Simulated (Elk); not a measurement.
## ErP: Kohn–Sham core eigenvalues

```yaml
crystal:
  lattice:
    - [0.00000, 2.80103, 2.80103]
    - [2.80103, 0.00000, 2.80103]
    - [2.80103, 2.80103, 0.00000]
  atoms:
    - { symbol: Er, position: [0.00000, 0.00000, 0.00000] }
    - { symbol: P, position: [0.50000, 0.50000, 0.50000] }
```

Atom numbers follow the list: Er1, P2.

The conventional cell has a = 5.602 Å, b = 5.602 Å, c = 5.602 Å, α = 90.00°, β = 90.00°, γ = 90.00°. Er (atom 1) is surrounded by 6 P at 2.80 Å. Around P (atom 2) lie 6 Er at 2.80 Å.

The cell is the one relaxed in the Materials Project (mp-1144), not relaxed further here; entries there can be hypothetical.

Where the f shell is localised, expect the real compound to differ from this run without U.

Runs of this kind can end on a higher state of the open shell or of the magnetic order, so this needn't be the ground state of the method.

Method: DFT, PBE, all-electron APW+lo, Dirac cores, scalar-relativistic bands in Elk 11.2.3 with local patches.

Settings: a Γ-centred 9×9×9 k mesh, Fermi–Dirac smearing of 0.0272 eV, R·Kmax = 8 on the mean sphere radius, lmax = 10, spin-polarised from start moments Er1 up, ending with a cell moment of 2.81 μB; Elk's stock basis has no local orbital for empty d or f shells, so empty levels can lie too high; no run of a second program bears this one out, and levels, gaps and moments can depend on Elk's basis and start.

Levels are Kohn–Sham eigenvalues in eV below the Fermi level. Cores are solved by the Dirac equation on point nuclei, without Breit or QED terms; the bands are scalar-relativistic. These are initial-state values: measured binding energies are usually larger (except deep s levels of the heaviest atoms), while splittings and shifts carry over better.

Er1 (sphere radius 2.73 bohr, 66.16 e inside): 1s 57308.0, 2s 9621.1, 2p1/2 9162.9, 2p3/2 8246.0, 3s 2155.3, 3p1/2 1954.48, 3p3/2 1761.90, 3d3/2 1418.78, 3d5/2 1376.70, 4s 424.38, 4p1/2 344.11, 4p3/2 300.68, 4d3/2 168.63, 4d5/2 160.73
P2 (sphere radius 2.15 bohr, 13.26 e inside): 1s 2076.5, 2s 166.72, 2p1/2 117.80, 2p3/2 116.88

**Question.** What are the spin–orbit splittings of the core shells of P2?

**Answer.** 2p 0.9 eV.

The Elk run behind this (2 atoms in its input) took 2.2 min on one thread (processor not recorded).
